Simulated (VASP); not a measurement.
# LiBr: relaxation of the cell

LiBr, Fm-3m (no. 225), 2 atoms in the cell. LDA; PAW potentials Br, Li_sv (LDA set).

## Input

INCAR.step1:
```
ALGO = Normal
EDIFF = 1E-8
EDIFFG = -0.005
ENCUT = 900
GGA = CA
IBRION = 2
ISIF = 3
ISMEAR = 0
KPAR = 8
LASPH = T
LCHARG = F
LREAL = F
LWAVE = F
NELM = 120
NSW = 60
PREC = Accurate
SIGMA = 0.02
```

INCAR.step2, as INCAR.step1 but for:
```
- EDIFFG = -0.005
- IBRION = 2
+ EDIFFG = -0.001
+ IBRION = 1
```

KPOINTS:
```
k-points
0
Gamma
  10 10 10
```

POSCAR.step1:
```
LiBr
1.0
    0.0000000000      2.7506500000      2.7506500000
    2.7506500000      0.0000000000      2.7506500000
    2.7506500000      2.7506500000      0.0000000000
Br Li
1 1
Direct
    0.5000000000      0.5000000000      0.5000000000
    0.0000000000      0.0000000000      0.0000000000
```

Commands (each step's output is kept before the next begins):
```
cat potpaw_LDA.64/Br/POTCAR potpaw_LDA.64/Li_sv/POTCAR > POTCAR
cp INCAR.step1 INCAR
cp POSCAR.step1 POSCAR
mpirun -np 8 vasp_std > vasp.out
cp CONTCAR POSCAR
cp INCAR.step2 INCAR
mpirun -np 8 vasp_std > vasp.out
```

## Result

- Volume (A^3): 37.438
- Pressure left (GPa): 0.01
- Ionic steps: 6
- SCF steps in all: 54

Ionic steps (each pass sets up its plane waves anew for its first cell):

| Pass | Step | Energy (eV) | Volume (A^3/atom) | Pressure (GPa) | SCF steps |
|---|---|---|---|---|---|
| 1 | 1 | -7.33188 | 20.8116 | -2.79 | 13 |
| 1 | 2 | -7.36151 | 19.7381 | -1.57 | 8 |
| 1 | 3 | -7.37185 | 18.8166 | -0.17 | 8 |
| 1 | 4 | -7.37195 | 18.7138 | 0.01 | 7 |
| 2 | 5 | -7.37186 | 18.7138 | 0.02 | 13 |
| 2 | 6 | -7.37186 | 18.7191 | 0.01 | 5 |

The volume after each pass is 18.7138, 18.7191 A^3/atom.

VASP 6.6.1 took 25 s on 8 cores (Intel Xeon 6975P-C (Granite Rapids)), a shared host.
